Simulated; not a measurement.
## ScCuS2 (P3m1): zone-centre phonons and dielectric response

Perturbation theory with PBEsol in a plane-wave code on the PBEsol cell, ground state and force constants on a 6×6×4 mesh. No spin polarisation and no zero-point or thermal motion.

The symmetry is P3m1 (No. 156, trigonal); a = 3.699 Å, c = 5.908 Å in the conventional setting, 17.51 Å³ an atom. Sc is surrounded by 6 S at 2.53–2.63 Å; Cu is surrounded by 4 S at 2.24–2.27 Å; S is surrounded by 1 Cu at 2.24 Å and 3 Sc at 2.53 Å; S is surrounded by 3 Cu at 2.27 Å and 3 Sc at 2.63 Å.

```cif
data_structure
_symmetry_space_group_name_H-M 'P3m1'
_symmetry_Int_Tables_number 156
_cell_length_a 3.6994
_cell_length_b 3.6994
_cell_length_c 5.9084
_cell_angle_alpha 90.000
_cell_angle_beta 90.000
_cell_angle_gamma 120.000
_cell_volume 70.03
loop_
_atom_site_label
_atom_site_type_symbol
_atom_site_symmetry_multiplicity
_atom_site_Wyckoff_symbol
_atom_site_fract_x
_atom_site_fract_y
_atom_site_fract_z
_atom_site_occupancy
Sc1 Sc 1 a 0.00000 0.00000 0.00458 1
Cu1 Cu 1 b 0.33333 0.66667 0.39671 1
S1 S 1 b 0.33333 0.66667 0.77664 1
S2 S 1 c 0.66667 0.33333 0.26487 1
```

Optical modes without the longitudinal term:
```tsv
ω (cm⁻¹)	degeneracy	IR intensity, summed over the level ((D/Å)²/amu)
107	2	1.96
193	1	0.07
243	2	33.62
271	2	4.92
290	1	4.35
372	1	4.82
```

The zone-centre optical frequencies run from 107 to 372 cm⁻¹, none imaginary (the rest of the zone wasn't tested). With the long-range field the highest mode reaches 393 cm⁻¹. The program warns that the force constants, and all that is formed from them, aren't settled on this k mesh. Of the real levels 6 are infrared active, the strongest at 243 cm⁻¹.

The clamped-ion dielectric constant comes out as 11.08 along x and y, 10.98 along z. With the ions relaxed, ε⁰ is 23.4 along x and y, 13.7 along z. Born charges, averaged over directions: Sc +4.07, Cu +0.49, S -2.35 to -2.21 e.

For comparison, on the r2SCAN cell the mean ε∞ is 9.34 with r2SCAN (ground state on 6×6×4; least gap 1.08 eV), 10.59 with PBE (ground state on 6×6×4; least gap 0.85 eV).

Cost: 8 timed runs behind this took 5.8 s to 2.5 min of wall time each (median 30 s), on 2 threads (processor not recorded). For example: PBE band structure (4 atoms), 5.8 s; r2SCAN single point (4 atoms), 8.8 s; PBEsol relaxation (4 atoms), 20 s; PBE relaxation (4 atoms), 21 s; r2SCAN relaxation (4 atoms), 40 s; PBEsol phonon run, 61 s. Launch command: `dft run input.yaml --threads 2 --pin off --max-ram 2211MiB --backend cpu --events-out ev --progress --plain --runs-dir out`. This isn't a like-for-like benchmark. The program was a development build.
